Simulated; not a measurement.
A sound run on NiBi (Cmcm), total moment held at 1.8 μB (DFT, PBE, PAW with the program's default frozen-core files, scalar-relativistic):

```yaml
crystal:
  lattice:
    - [1.69365, -4.70395, 0.0]
    - [1.69365, 4.70395, 0.0]
    - [0.0, 0.0, 3.7587]
  atoms:
    - { symbol: Ni, position: [0.5788, 0.4212, 0.25], spin: 0.9 }
    - { symbol: Ni, position: [0.4212, 0.5788, 0.75], spin: 0.9 }
    - { symbol: Bi, position: [0.8586, 0.1414, 0.25] }
    - { symbol: Bi, position: [0.1414, 0.8586, 0.75] }
magnetization:
  spin_polarized: true
  initial_magnetization: 1.8
  spin_locking: { lock_magnetization: hard }
kpoints:
  mp_grid: { grid: [11, 11, 9] }
scf:
  occupations: { method: fermi_dirac, width: 0.05 }
  lower_state_search: "off"
hamiltonian:
  xc: pbe
  pseudopotentials: { kind: paw }
output:
  forces: true
  stress: true
  eigenvalues: true
```

It converged in 11 iterations. Site moments (μB): Ni1 0.55, Ni2 0.55, Bi3 0.13, Bi4 0.13. Cell moment 1.80 μB. Pressure 46.20 GPa.

The input is then changed, output keys apart:

```diff
+  max_iter: 100
+basis:
+  ecutwfc: "120 eV"
```

Q: What does the program do with it?

A: The calculation finished and met its thresholds. Free energy -35500.0001 eV against -36469.8144 eV, cell moment 1.80 μB, pressure -161.64 GPa. These settings were drawn wide on purpose, so the numbers show their effect and aren't offered as converged values. The fault put in on purpose is a cutoff far too low; the log may name another complaint first.
```
Warning: basis.ecutwfc = 120 eV is below the records' recommended 420 eV, and the density's cutoff is lower with it unless basis.ecutrho_ratio is high enough to keep the records' density cutoff: compare with a run at a higher cutoff
Warning: output.stress: scf.convergence.dr2_threshold = 1e-7 eV (the SCF's general default) is looser than the 4e-10 eV advised for a printed stress (1e-10 eV for each atom of the cell: 4). What an SCF threshold leaves in a stress goes as its square root, and in the free energy as the threshold itself, and one threshold admits the most on a small cell: of the crystals measured, under no hybrid fun …
Engine: dft
Pseudopotentials: kind: paw
Pseudopotential: Ni, paw, valence charge 18, recommended cutoff 420 eV (normal), Ni.paw
Pseudopotential: Bi, paw, valence charge 15, recommended cutoff 420 eV (normal), Bi.paw
Functional definition: PBE
  parameter kappa = 0.804
  parameter beta = 0.06672455060314922
  exchange = pbe_x(kappa = kappa, mu = beta*pi^2/3)
  correlation = pbe_c(beta = beta)
Crystal: 4 atoms, lattice volume = 59.890 Å³
Basis set: ecut = 120 eV, 177 PW (Γ), exchange–correlation on 36×36×30 points (8 copies of the dense FFT grid, shifted against one another)
Bands: 41, of which v1, the nominal top of the filled ones, is band 33 counted from 1 (32 counted from 0)
[...]
  atom   3  Bi     0.00000000     3.05700192     0.00000000
  atom   4  Bi    -0.00000000    -3.05700192    -0.00000000
  max |Σ_I F_I| component: 4.44e-16 eV/Å
--- Stress (GPa, compression-positive) ---
     -191.186217      -0.000000       0.000000
       -0.000000    -107.161921       0.000000
        0.000000       0.000000    -186.570256
  P = ⅓ Tr σ = -161.6395 GPa (-1616.395 kbar)
--- Band table (eV; the first three rows and the last of 360) ---
  k-point 0 ↑: bands = ["-121.6415", "-121.0036", "-72.4798", "-72.0523", "-71.4984", "-71.2105", "-67.1718", "-65.4706", "-2.3671", "-2.2708", "-1.3778", "-0.0308", "1.6631", "2.0966", "2.2271", "4.1217", "5.3710", "6.3993", "7.5340", "8.6120", "9.1761", "10.4486", "14.0569", "15.5133", "15.7248", "18.8734", "19.0366", "19.3605", "21.4311", "21.4360", "22.4418", "22.5464", "22.5697", "22.9536", " …
  k-point 1 ↑: bands = ["-122.8535", "-121.5761", "-73.7890", "-72.3431", "-72.1009", "-72.0228", "-71.0674", "-67.3893", "-4.1421", "-3.7961", "-3.0652", "-2.7831", "-0.6484", "1.0249", "1.7499", "2.2573", "3.5695", "4.9026", "5.6202", "6.5620", "6.9156", "9.1038", "9.6036", "13.8532", "14.5545", "15.7352", "16.9217", "17.1119", "17.7989", "18.9041", "20.8312", "20.9523", "21.4609", "22.2016", "2 …
  k-point 2 ↑: bands = ["-122.0905", "-120.9918", "-72.6888", "-72.2683", "-70.4472", "-70.4393", "-68.7252", "-66.0023", "-3.0241", "-2.9861", "-2.2440", "-0.2463", "2.3979", "3.8390", "4.8813", "5.6786", "6.0872", "6.9369", "7.9961", "9.1936", "9.8219", "13.0207", "13.0903", "14.7895", "15.0739", "16.1493", "16.7551", "17.5700", "19.3825", "19.9552", "21.5866", "22.0485", "22.2458", "23.1062", " …
  k-point 179 ↓: bands = ["-121.2017", "-120.7288", "-70.5627", "-69.7129", "-69.3411", "-68.5930", "-67.6648", "-66.1184", "-1.2630", "0.4381", "0.7594", "2.0245", "3.2634", "4.3185", "4.5634", "7.5351", "8.8912", "9.5223", "11.3515", "11.9704", "13.1250", "13.5210", "14.1982", "14.4203", "14.5381", "19.6088", "20.7472", "22.0423", "22.4440", "22.6223", "24.0471", "24.1841", "24.2718", "24.8458", …
```

Time and hardware: of two timed runs behind this (inputs of 4 atoms), the shorter took 8.6 s of wall time and the longer 30 s, on 2 threads of Intel Xeon Platinum 8259CL (Skylake/Cascade Lake). Launch command: `dft run input.yaml --threads 2 --pin off --max-ram 6144MiB --backend cpu --events-out ev --progress --plain --runs-dir out`. The hosts were shared with other jobs. The program was a development build.
